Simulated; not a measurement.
Runs of the program on Ti3Nb. Symmetry: Amm2, No. 38, orthorhombic system. Conventional cell: a = 9.047 Å, b = 3.212 Å, c = 4.821 Å, α = 90.00°, β = 90.00°, γ = 90.00°. Around Nb (site symmetry mm2) lie 6 Ti at 2.80 to 3.12 Å and 6 Nb at 2.90 to 3.21 Å. Around Ti (site symmetry m) lie 3 Nb at 2.80 to 3.12 Å and 9 Ti at 2.81 to 3.21 Å. Ti (site symmetry mm2) has 12 Ti at 2.81 to 3.21 Å as nearest neighbours. The cell comes from a database or a generator and needn't be the stable form of this composition.

```csv
task,level,cutoff (eV),basis error allowed,pressure (GPa),largest force (eV/Å)
band structure,LDA,215,0.002 eV/atom,-8.9,0.10
band structure,r2SCAN,215,0.002 eV/atom,-0.6,(a)
single point,PBEsol,232,0.001 eV/atom,-4.7,0.07
band structure,PBEsol,215,0.002 eV/atom,-4.7,0.07
```

Alike in all rows: potentials or basis all-electron LAPW, scalar-relativistic; no spin polarisation; cell as given; k mesh 3 × 10 × 10; smearing fermi-dirac 0.05 eV.

**Question.** Fill in the values left out.

**Answer.** (a) 0.04.

Not every run made on this cell is shown here.

Timing: 4 timed runs behind this (inputs of 4 atoms) needed 17 to 34 s of wall time each, on 2 threads of AMD EPYC 9R45 (Zen 5) or Intel Xeon Platinum 8488C (Sapphire Rapids). For example: PBEsol band structure, 17 s; PBEsol single point, 34 s. This isn't a like-for-like benchmark. The hosts were shared, and the program was a development build.
